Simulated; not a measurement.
A plane-wave DFT run (scalar-relativistic PAW potentials unless the input names others): input and command.

```yaml
crystal:
  lattice:
    - [0.0, 2.206548, 2.0431]
    - [2.206548, 0.0, 2.0431]
    - [2.206548, 2.206548, 0.0]
  atoms:
    - { symbol: Xx, position: [0.0, 0.0, 0.0] }
basis:
  ecutwfc: 420
kpoints:
  mp_grid: { grid: [20, 20, 20] }
hamiltonian:
  xc: pbe
scf:
  occupations: { method: gaussian, width: 0.15 }
  max_iter: 50
output:
  forces: true
  eigenvalues: true
  stress: true
```

```bash
dft run input.yaml --threads 1 --pin off --max-ram 2560MiB --backend cpu --events-out ev --progress --plain --runs-dir out
```

Q: What is wrong with this input?

A: The program refuses it, because of an unknown element (crystal.atoms[0].symbol: "Ag" → "Xx"). With the sound run's settings it is accepted.

Abridged log:
```
Error: YAML parse error: error: line 7 column 17: `Xx` is not an element symbol (H … Og, case-exact)
 --> <input>:7:17
  |
5 |     - [2.206548, 2.206548, 0.0]
6 |   atoms:
7 |     - { symbol: Xx, position: [0.0, 0.0, 0.0] }
  |                 ^ `Xx` is not an element symbol (H … Og, case-exact)
8 | basis:
9 |   ecutwfc: 420
  |
```